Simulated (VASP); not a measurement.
Input of a VASP 6.6.1 run:

Contents of INCAR:

```
ALGO = Normal ; EDIFF = 1E-7
ENCUT = 520 ; GGA = PS
ISIF = 2 ; ISMEAR = 0
LASPH = T ; LCHARG = F
LREAL = F ; LWAVE = F
NELM = 100 ; PREC = Accurate
SIGMA = 0.02
```

File KPOINTS:

```
k-points
0
Gamma
  8 8 8
```

Contents of POSCAR:

```
SrHfO3
1.0
    4.0947100000      0.0000000000      0.0000000000
    0.0000000000      4.0947100000      0.0000000000
    0.0000000000      0.0000000000      4.0947100000
Sr Hf O
1 1 3
Direct
    0.5000000000      0.5000000000      0.5000000000
    0.0000000000      0.0000000000      0.0000000000
    0.0000000000      0.5000000000      0.0000000000
    0.0000000000      0.0000000000      0.5000000000
    0.5000000000      0.0000000000      0.0000000000
```

Potentials or basis: VASP PAW PBE potentials, release 64 (Sr_sv, Hf_pv, O).

Command:

```console
$ cat potpaw_PBE.64/Sr_sv/POTCAR potpaw_PBE.64/Hf_pv/POTCAR potpaw_PBE.64/O/POTCAR > POTCAR
$ mpirun -np 1 vasp_std > vasp.out
```

Question: Estimate the pressure.

Answer: 0.1 GPa.

Question: Predict the band gap on the k mesh.

Answer: 3.69 eV, indirect (least direct gap 3.97 eV).

Caveat: the PAW data sets were made with another functional, which shifts forces and pressure a little; spin-orbit coupling is left out, which moves the levels of the heavy elements. A k mesh can miss the band edges.

Cost: the PBEsol single point behind this (5 atoms in its input) took 32 s of wall time on one MPI rank of Intel Xeon Platinum 8559C (Emerald Rapids). The host was shared with other jobs.
